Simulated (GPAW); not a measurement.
Crystal: FeGe2.

```
CELL_PARAMETERS angstrom
4.85050 0.00000 0.00000
-2.37266 4.23058 0.00000
-1.23892 -2.11529 4.18545
ATOMIC_POSITIONS crystal
Ge 0.84511 0.34511 0.19021
Ge 0.65489 0.84511 0.50000
Ge 0.34511 0.15489 0.50000
Ge 0.15489 0.65489 0.80979
Fe 0.25000 0.25000 0.00000
Fe 0.75000 0.75000 0.00000
```

The cell is a database's computed one.

* Program: GPAW 26.7.0
* Task: relaxation of cell and atoms
* Functional: r2SCAN
* Dispersion: D3(BJ)
* Potentials or basis: GPAW PAW data sets (gpaw-data 1.2.1)
* Cutoff: 600 eV
* Basis: pw
* k mesh: 4 × 4 × 4
* Occupations: fermi-dirac, width 0.05 eV
* Spin: collinear spin, ferromagnetic start
* Starting moments: [0.0, 0.0, 0.0, 0.0, 3.0, 3.0] μB

At the start: pressure 0.4 GPa; volume 14.31 Å³/atom.

Task: Where does the relaxation end?

Result: Over 7 steps the energy falls by 2.6 meV/atom and the volume is 14.39 Å³/atom (+0.5 %); space group I4/mcm (No. 140, to 0.05 Å); moment 4.04 μB per cell.

The path:
| step | energy change (eV) | largest force (eV/Å) | pressure (GPa) | volume (Å³) |
| --- | --- | --- | --- | --- |
| 1 | 0.0000 | 0.1812 | 0.39 | 85.89 |
| 2 | -0.0026 | 0.1556 | 0.39 | 85.91 |
| 3 | -0.0123 | 0.0698 | 0.30 | 86.10 |
| 4 | -0.0126 | 0.0290 | 0.30 | 86.09 |
| 5 | -0.0130 | 0.0103 | 0.26 | 86.11 |
| 6 | -0.0146 | 0.0240 | 0.06 | 86.26 |
| 7 | -0.0153 | 0.0187 | -0.06 | 86.36 |

Final structure:
```xyz
6
Lattice="4.8631 -0.0209 0.0000 -2.3971 4.2313 0.0000 -1.2330 -2.1052 4.2069" Properties=species:S:1:pos:R:3 pbc="T T T"
Ge    3.0481    1.0421    0.8155
Ge    0.5293    2.5174    2.1035
Ge    0.7037   -0.4122    2.1034
Ge   -1.8151    1.0631    3.3913
Fe    0.6165    1.0526    0.0000
Fe    1.8495    3.1578    0.0000
```

Caveat: the k mesh is coarse (spacing up to 0.42 Å⁻¹), so the values aren't converged; each step starts from the last one's moments, so a moment once lost doesn't come back; the real-space grid changes only in steps as the cell moves; the PAW data sets were made with another functional, which shifts forces and pressure a little; pairwise dispersion overbinds metals, which lowers pressure and volume.

Run time: the r2SCAN+D3(BJ) cell relaxation behind this (6 atoms in its input) took 31 min on one thread of Arm Neoverse V1. The host was shared, so the time is rough.
